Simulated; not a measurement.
# Calculated gradients around a point defect for SO2 with phosphorus replacing S

Defect: phosphorus replacing S, cell charge +1, 48 atoms; a supercell of SO2 (space group Aea2) built from a structure deposited in the COD, with the ions relaxed around the defect (PBE).

Space group C2 (No. 5); a = 11.8800, b = 12.2800, c = 12.1400 Å.

```csv
site,Wyckoff,site symmetry,x,y,z
P,2a,2,0.0000,0.0670,0.0000
S2,4c,1,0.7014,0.7210,0.9784
S4,2a,2,0.0000,0.5163,0.0000
S5,2b,2,0.0000,0.9644,0.5000
S6,4c,1,0.7439,0.7495,0.4845
S8,2b,2,0.0000,0.5294,0.5000
S9,4c,1,0.0458,0.7509,0.7829
S10,4c,1,0.7607,0.4885,0.7402
S11,4c,1,0.2752,0.4732,0.7729
S12,4c,1,0.0180,0.2687,0.7094
O17,4c,1,0.7719,0.6409,0.9271
O18,4c,1,0.5392,0.5201,0.8958
O19,4c,1,0.0929,0.4547,0.9530
O20,4c,1,0.9025,0.1723,0.9634
O21,4c,1,0.8281,0.6910,0.4205
O22,4c,1,0.5731,0.4026,0.4267
O23,4c,1,0.0795,0.4663,0.4345
O24,4c,1,0.8058,0.1903,0.4231
O33,4c,1,0.1403,0.7492,0.8600
O34,4c,1,0.8375,0.4159,0.7984
O35,4c,1,0.3194,0.3771,0.8282
O36,4c,1,0.0833,0.2575,0.8107
O37,4c,1,0.0182,0.6506,0.2284
O38,4c,1,0.8069,0.4573,0.3143
O39,4c,1,0.3230,0.4376,0.3307
O40,4c,1,0.0611,0.1822,0.3174
```

One atom of each set is listed; the run and its k-mesh use a cell of 48 atoms with edges of 12.14, 8.54, 8.54 Å.

Level of theory: DFT, PBE, plane waves and PAW, scalar-relativistic, 420 eV cutoff, Γ-centred 2×2×2 k-points, Fermi–Dirac smearing 0.01 eV, cell charge +1.

C_Q = eQV_zz/h, which is 24.18 MHz for Q = 1 b and V_zz = 10²¹ V/m²; η = (V_xx − V_yy)/V_zz.

Moments used: Q(17O) = -25.58 mb; Q(33S) = -69.40 mb. A dash for C_Q marks nuclei without such a moment.

The last gradient column comes from a run on the pure host: its own cell of 6 atoms at the same lattice, PBE, 6×8×8 k-points, ions relaxed with PBE. Small differences can come from the two k-meshes.

(1) List the sites by distance from the defect with their parameters.

Results:

(1) The run is not spin-polarised.

```tsv
site	atoms alike	distance (Å)	to the next image (Å)	V_zz (10²¹ V/m²)	η	C_Q (MHz)	V_zz (η) in the pure host
P	1	0.00	8.54	-14.05	0.13	–	S -15.63 (0.62)
O18	2	1.47	7.91	7.91	0.25	-4.89	-10.93 (0.06)
O20	2	1.79	6.82	12.07	0.69	-7.46	-10.93 (0.06)
S2	2	3.06	5.54	-18.96	0.28	31.8	-15.63 (0.62)
O36	2	3.42	6.65	-11.66	0.28	7.21	-10.93 (0.06)
O17	2	3.47	5.96	-11.26	0.18	6.96	-10.93 (0.06)
O35	2	3.79	5.77	-11.31	0.08	7.00	-10.93 (0.06)
S11	2	4.01	6.57	-15.18	0.64	25.5	-15.63 (0.62)
O40	2	4.17	8.02	-10.27	0.06	6.35	-10.93 (0.06)
S12	2	4.32	7.66	-15.47	0.63	26.0	-15.63 (0.62)
S9	2	4.72	6.42	-15.57	0.62	26.1	-15.63 (0.62)
O23	2	7.26	7.37	-10.72	0.04	6.63	-10.93 (0.06)
S8	1	8.31	8.31	-15.80	0.60	26.5	-15.63 (0.62)
```

The nearest sites are listed, then the nearest (where missing) and the farthest of each element, and those where the tensor moves most: 13 of 26 sites, with |V_zz| up to 15.71 on the others.

Against the pure host, among the host's own atoms, the gradient tensor moves most on S12 at 4.32 Å, by 14.98 along its most changed direction (V_zz from -15.63 to -15.47); on S8, the farthest listed (8.31 Å), it moves by 0.54. On O18 and O20 the largest value lies along another axis than in the host, so the two V_zz can't be compared directly.

The impurity has 4 O at 1.47–1.79 Å. It stands 0.8 Å off the host's site.

The defect repeats with the cell of 48 atoms, so it feels its images. O23 and S8 lie about as near to a second image as to the first, so V_zz and η there (zeros too) aren't those beside a lone defect. The relaxation keeps the site symmetry 2 of the start, so the impurity can move only along its axis; a start off the site could end lower. A uniform background compensates the cell's charge.

Cost: of two timed runs behind this (inputs of 6 to 48 atoms), the shorter needed 2.2 min of wall time and the longer 13 min, on 1 to 4 threads of Arm Neoverse V1 or Intel Xeon Platinum 8259CL (Skylake/Cascade Lake). Launch command of the longer: `dft run input.yaml --threads 4 --pin off --max-ram 8192MiB --backend cpu --events-out ev --progress --plain --runs-dir out`. The machines were shared with other jobs. The program was a development build.
